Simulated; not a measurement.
A 2-atom cell of NaF from a published structure, relaxed with r2SCAN, was run under altered settings. All numbers are computed, without spin polarisation but where a row says otherwise.

```
Na F
1.0
     0.00000    2.29724    2.29724
     2.29724    0.00000    2.29724
     2.29724    2.29724    0.00000
Na F
1 1
Direct
  0.00000 0.00000 0.00000
  0.50000 0.50000 0.50000
```

The base run's other keys:
```yaml
kpoints:
  mp_grid: { grid: [4, 4, 4] }
hamiltonian:
  xc: hse06
scf:
  occupations: { method: fixed }
  n_extra_bands: 4
```

It takes 12 iterations with 459 plane waves at 420 eV and 8 k points, and leaves a mean stress of +1.51 GPa. The gap over this mesh is 8.635 eV.

Outcomes, with energy and stress as changes against the base:
```tsv
setting	outcome	ΔF (meV/atom)	Δ mean stress (GPa)	gap on the mesh (eV)	iterations
scf.exx.max_outer_iter: 1	refused	–	–	–	–
PBE hybrid, exx coeff 0.35, omega 0.5 1/Å	converged	–	-0.7	8.438	12
scf.exx.max_outer_iter: 2	converged	0.0	0.0	8.636	15
PBE hybrid, exx coeff 0.75, unscreened	converged	–	-3.9	15.539	17
scf.eigensolver.kind: dense	converged	0.0	0.0	8.636	12
basis.ecutrho_ratio: 1	converged, warned	+156	-4.3	8.572	12
```
A dash marks a value that wasn't obtained or can't be compared. Stress is positive in compression.

- scf.exx.max_outer_iter: 1. It is rejected at once. Error: invalid value for `scf.exx.max_outer_iter`: an exchange loop that starts behind the semilocal warm-up accepts no state before cycle 2, and this deck runs one: type 2 or more, or drop the key
- PBE hybrid, exx coeff 0.35, omega 0.5 1/Å. That is 35 % exact exchange, screened with ω = 0.5 1/Å, against HSE06's 25 % screened at 0.208 1/Å. The mean stress moves by -0.7 GPa and the gap on the mesh by -0.197 eV (to 8.438). Totals of different functionals aren't comparable.
- PBE hybrid, exx coeff 0.75, unscreened. That is 75 % exact exchange, at all ranges, against HSE06's 25 % screened at 0.208 1/Å. The mean stress moves by -3.9 GPa and the gap on the mesh by +6.904 eV (to 15.539). Totals of different functionals aren't comparable.
- basis.ecutrho_ratio: 1. The free energy moves by +156 meV an atom, the mean stress by -4.3 GPa and the gap on the mesh by -0.063 eV (to 8.572). A density grid this coarse aliases the density, so the change is an error. Warned: cutoff below recommended.

Within 1 meV an atom, 0.1 GPa and 0.005 eV of the base stay: scf.exx.max_outer_iter: 2; scf.eigensolver.kind: dense.

The stress of a hybrid is loosely converged in these runs.

The meshes of the hybrids are coarse, so their gaps aren't converged to the digits shown.

Cost: 6 of the runs behind this (inputs of 2 atoms) took 1.8 to 5.3 s of wall time each (median 2.2 s), on 4 threads (processor not recorded). Among them: HSE06 single point, 2.1 s. Launch command: `dft run input.yaml --threads 4 --pin off --max-ram 3686MiB --backend cpu --events-out ev --progress --plain --runs-dir out`. The program was a development build.
